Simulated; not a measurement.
HfTe2:

```
Hf Te
1.0
     3.99240    0.00000    0.00000
    -1.99620    3.45752    0.00000
     0.00000    0.00000    7.03236
Hf Te
1 2
Direct
  0.00000 0.00000 0.00000
  0.66667 0.33333 0.75270
  0.33333 0.66667 0.24730
```

The cell is a database's computed one.

Base run:

* Program: an electronic-structure code
* Functional: revPBE
* Potentials or basis: built-in PAW
* Cutoff: 420 eV (not typed: the program's choice for these potentials)
* k mesh: 8 × 8 × 4
* Occupations: fermi-dirac, width 0.05 eV
* Spin: no spin polarisation

Its results: band gap on the k mesh none (metal or under the smearing width); pressure 1.9 GPa; largest force 0.292 eV/Å.

Task: The run is repeated on the same cell with these changes: functional from revPBE to BLYP. What comes out?

Result: Band gap on the k mesh none (metal or under the smearing width); pressure 3.9 GPa; largest force 0.375 eV/Å.

Caveats: spin-orbit coupling is left out, which moves the levels of the heavy elements; this functional lacks dispersion, which binds the layers, so the pressure and a relaxed spacing across them are unreliable; the PAW data sets come from PBE, with cores solved anew for the run's functional, which leaves a small shift of forces and pressure.

Wall times with 3 atoms in the input: BLYP band structure, 7.4 s; revPBE band structure, 12 s. They ran on 2 threads of Intel Xeon at 2.7 GHz. Launch command: `dft run input.yaml --threads 2 --pin off --max-ram 5632MiB --backend cpu --events-out ev --progress --plain --runs-dir out`. Each time covers all that its run computed. The hosts were shared with other jobs. The program was a development build.
